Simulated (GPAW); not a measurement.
The system is LuAs.

```
CELL_PARAMETERS angstrom
0.00000 2.83819 2.83819
2.83819 0.00000 2.83819
2.83819 2.83819 0.00000
ATOMIC_POSITIONS crystal
Lu 0.50000 0.50000 0.50000
As 0.00000 0.00000 0.00000
```

The cell is a database's computed one.

| Item | Value |
| --- | --- |
| Program | GPAW 26.7.0 |
| Task | relaxation of cell and atoms |
| Functional | LDA |
| Potentials or basis | the program's PAW data sets (release 1.2.1) made for this functional |
| Cutoff | 800 eV |
| Basis | pw |
| k mesh | 8 × 8 × 8 |
| Occupations | fermi-dirac, width 0.05 eV |
| Spin | no spin polarisation |

At the start: pressure -5.4 GPa; volume 22.86 Å³/atom.

**Question.** How do energy, volume and symmetry change on relaxing?

**Answer.** Over 4 steps the energy falls by 24.9 meV/atom and the volume is 21.42 Å³/atom (-6.3 %); space group Fm-3m (No. 225, to 0.05 Å).

The path:
| step | energy change (eV) | largest force (eV/Å) | pressure (GPa) | volume (Å³) |
| --- | --- | --- | --- | --- |
| 1 | 0.0000 | 0.0000 | -5.36 | 45.73 |
| 2 | -0.0218 | 0.0000 | -4.15 | 44.98 |
| 3 | -0.0495 | 0.0000 | 0.31 | 42.69 |
| 4 | -0.0497 | 0.0000 | -0.01 | 42.84 |

Final structure:
```yaml
crystal:
  lattice:
    - [0.00000, 2.77713, 2.77713]
    - [2.77713, 0.00000, 2.77713]
    - [2.77713, 2.77713, 0.00000]
  atoms:
    - { symbol: Lu, position: [0.50000, 0.50000, 0.50000] }
    - { symbol: As, position: [0.00000, 0.00000, 0.00000] }
```

Caveat: one-centre terms of the f shell are cut off; the real-space grid changes only in steps as the cell moves.

Timing: the LDA cell relaxation behind this (2 atoms in its input) took 2.2 min of wall time on one thread of Arm Neoverse V2. The host was shared, so the time is rough.
